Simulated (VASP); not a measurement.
# AlP (F-43m) in VASP: further runs, part 2 of 3

VASP 6.6.1. The steps go on from the part before.

## Step 4: Optical spectrum, PBEsol (volume scaled by 1.25)

Contents of INCAR:

```
ALGO = Fast
CSHIFT = 0.1
EDIFF = 1E-6
ENCUT = 520
GGA = PS
ISIF = 2
ISMEAR = 0
LASPH = T
LCHARG = F
LOPTICS = T
LREAL = F
LWAVE = F
NBANDS = 52
NEDOS = 1000
NELM = 60
PREC = Accurate
SIGMA = 0.1
```

Contents of KPOINTS:

```
k-points
0
Gamma
  8 8 8
```

Contents of POSCAR:

```
AlP
1.0
    0.0000000000      2.9359558738      2.9359558738
    2.9359558738      0.0000000000      2.9359558738
    2.9359558738      2.9359558738      0.0000000000
P Al
1 1
Cartesian
    4.4039338107      4.4039338107      4.4039338107
    0.0000000000      0.0000000000      0.0000000000
```

Potentials or basis: VASP PAW PBE potentials, release 64 (P, Al).

Started as:

```console
$ cat potpaw_PBE.64/P/POTCAR potpaw_PBE.64/Al/POTCAR > POTCAR
$ mpirun -np 1 vasp_std > vasp.out
```

OUTCAR:

```text
EDIFF = 1E-6
   ENCUT = 520
   GGA = PS
   ISIF = 2
   ISMEAR = 0
   LASPH = T
   LREAL = F
   NELM = 60
   PREC = Accurate

 ion  position               nearest neighbor table
   1  0.750  0.750  0.750-   2 2.54   2 2.54   2 2.54   2 2.54
   2  0.000  0.000  0.000-   1 2.54   1 2.54   1 2.54   1 2.54

  LATTYP: Found a face centered cubic cell.
 ALAT       =     5.8719117476

  Lattice vectors:

 A1 = (   0.0000000000,   2.9359558738,   2.9359558738)
 A2 = (   2.9359558738,   0.0000000000,   2.9359558738)
 A3 = (   2.9359558738,   2.9359558738,   0.0000000000)

Analysis of symmetry for initial positions (statically):
=====================================================================
 Subroutine PRICEL returns:
 Original cell was already a primitive cell.

 Routine SETGRP: Setting up the symmetry group for a
 face centered cubic supercell.

 Subroutine GETGRP returns: Found 24 space group operations
 (whereof 24 operations were pure point group operations)
 out of a pool of 48 trial point group operations.

The static configuration has the point symmetry T_d .
[... 650 lines left out ...]
 -----------------------------------------------------------------------------------
      4.40393      4.40393      4.40393        -0.000000     -0.000000     -0.000000
      0.00000      0.00000      0.00000         0.000000      0.000000      0.000000
 -----------------------------------------------------------------------------------
    total drift:                                0.000000      0.000000      0.000000

  FREE ENERGIE OF THE ION-ELECTRON SYSTEM (eV)
  ---------------------------------------------------
  free  energy   TOTEN  =       -10.5685863201 eV

  energy  without entropy=      -10.5685863201  energy(sigma->0) =      -10.56858632

 electrical conductivity sigma (Mega S m-1) (frequency dependency in vasprun.xml)
  --------------------------------------------------------------------------------------
       0.000       0.000      -0.000
      -0.000       0.000      -0.000
       0.000      -0.000       0.000

  frequency dependent IMAGINARY DIELECTRIC FUNCTION (independent particle, no local field effects) density-density
     E(ev)      X         Y         Z        XY        YZ        ZX
  --------------------------------------------------------------------------------------------------------------
     0.00000     0.00000     0.00000     0.00000     0.00000     0.00000     0.00000
     0.71760     0.15572     0.15572     0.15572     0.00000     0.00000     0.00000
     1.43520     2.49885     2.49885     2.49885     0.00000     0.00000     0.00000
     2.15279     2.26536     2.26536     2.26536     0.00000     0.00000     0.00000
     2.87039     6.31693     6.31693     6.31693     0.00000    -0.00000     0.00000
     3.58799    20.74779    20.74779    20.74779    -0.00000    -0.00000     0.00000
[... 92 lines left out ...]
    70.32456     0.00012     0.00012     0.00012     0.00000     0.00000     0.00000
    71.04216     0.00012     0.00012     0.00012     0.00000     0.00000     0.00000

  frequency dependent      REAL DIELECTRIC FUNCTION (independent particle, no local field effects) density-density
     E(ev)        X           Y           Z          XY          YZ          ZX
  --------------------------------------------------------------------------------------------------------------
     0.00000    10.50991    10.50991    10.50991     0.00000     0.00000     0.00000
     0.71760    11.00173    11.00173    11.00173    -0.00000     0.00000     0.00000
     1.43520    12.51107    12.51107    12.51107    -0.00000    -0.00000     0.00000
     2.15279    16.62256    16.62256    16.62256    -0.00000    -0.00000     0.00000
     2.87039    11.60812    11.60812    11.60812    -0.00000     0.00000     0.00000
     3.58799    14.36894    14.36894    14.36894     0.00000     0.00000     0.00000
[... 92 lines left out ...]
    70.32456     0.95827     0.95827     0.95827     0.00000    -0.00000    -0.00000
    71.04216     0.95914     0.95914     0.95914     0.00000    -0.00000    -0.00000

  frequency dependent IMAGINARY DIELECTRIC FUNCTION (independent particle, no local field effects) current-current
     E(ev)      X         Y         Z        XY        YZ        ZX
  --------------------------------------------------------------------------------------------------------------
     0.00000    26.57133    26.57133    26.57133    -0.00000    -0.00000     0.00000
     0.71760     2.95023     2.95023     2.95023    -0.00000    -0.00000     0.00000
     1.43520     4.13963     4.13963     4.13963    -0.00000    -0.00000     0.00000
     2.15279     3.78108     3.78108     3.78108    -0.00000    -0.00000    -0.00000
     2.87039     7.02598     7.02598     7.02598    -0.00000    -0.00000    -0.00000
     3.58799    21.58315    21.58315    21.58315     0.00000     0.00000     0.00000
[... 92 lines left out ...]
    70.32456     0.00000     0.00000     0.00000     0.00000     0.00000    -0.00000
    71.04216     0.00000     0.00000     0.00000     0.00000     0.00000    -0.00000

  frequency dependent      REAL DIELECTRIC FUNCTION (independent particle, no local field effects) current-current
     E(ev)        X           Y           Z          XY          YZ          ZX
  --------------------------------------------------------------------------------------------------------------
     0.00000    10.49422    10.49422    10.49422     0.00000     0.00000    -0.00000
     0.71760    10.97690    10.97690    10.97690     0.00000     0.00000    -0.00000
     1.43520    12.08267    12.08267    12.08267     0.00000     0.00000    -0.00000
     2.15279    16.48203    16.48203    16.48203     0.00000     0.00000    -0.00000
     2.87039    11.26949    11.26949    11.26949     0.00000     0.00000     0.00000
     3.58799    13.15985    13.15985    13.15985     0.00000     0.00000     0.00000
[... 92 lines left out ...]
    70.32456     0.95828     0.95828     0.95828    -0.00000    -0.00000    -0.00000
    71.04216     0.95915     0.95915     0.95915    -0.00000    -0.00000    -0.00000
```

Run time: 37 s. Hardware: 1 thread of Intel Xeon Platinum 8488C (Sapphire Rapids), shared host; peak memory 0.21 GiB.

Results:

```
Free energy            : -10.5686 eV
Pressure               : -11.7 GPa
Band gap on the k mesh : 1.48 eV, direct
```

Dielectric function (mean over the directions given):
```tsv
energy (eV)	real part	imaginary part
0.29	10.58	0.05
0.79	11.12	0.18
1.29	12.80	1.15
1.79	12.62	0.94
2.30	18.31	5.35
2.80	10.02	7.71
3.30	18.63	13.10
3.80	5.78	25.86
4.31	0.34	11.29
4.81	0.09	9.69
5.31	-7.00	14.14
5.81	-4.63	5.18
6.31	-4.59	5.32
6.82	-3.63	2.72
7.32	-2.46	3.20
7.82	-3.31	2.73
8.32	-2.93	2.21
8.83	-2.06	0.83
9.33	-1.55	1.35
9.83	-1.88	0.87
10.33	-1.15	0.57
10.84	-1.17	0.55
11.34	-0.65	0.40
11.84	-0.50	0.47
12.34	-0.41	0.49
12.85	-0.37	0.33
13.35	-0.24	0.30
13.85	-0.20	0.35
14.35	-0.15	0.24
14.85	-0.03	0.18
15.36	0.05	0.19
15.86	0.12	0.22
16.36	0.13	0.12
16.86	0.19	0.14
17.37	0.24	0.09
17.87	0.32	0.10
18.37	0.35	0.09
18.87	0.38	0.09
19.38	0.40	0.09
19.95	0.43	0.07
```

Caveat: spectra need much finer meshes, so this one isn't converged; independent-particle spectra lack excitons; the PAW data sets were made with another functional, which shifts forces and pressure a little. A k mesh can miss the band edges.

(Part 2 of 3 ends here.)
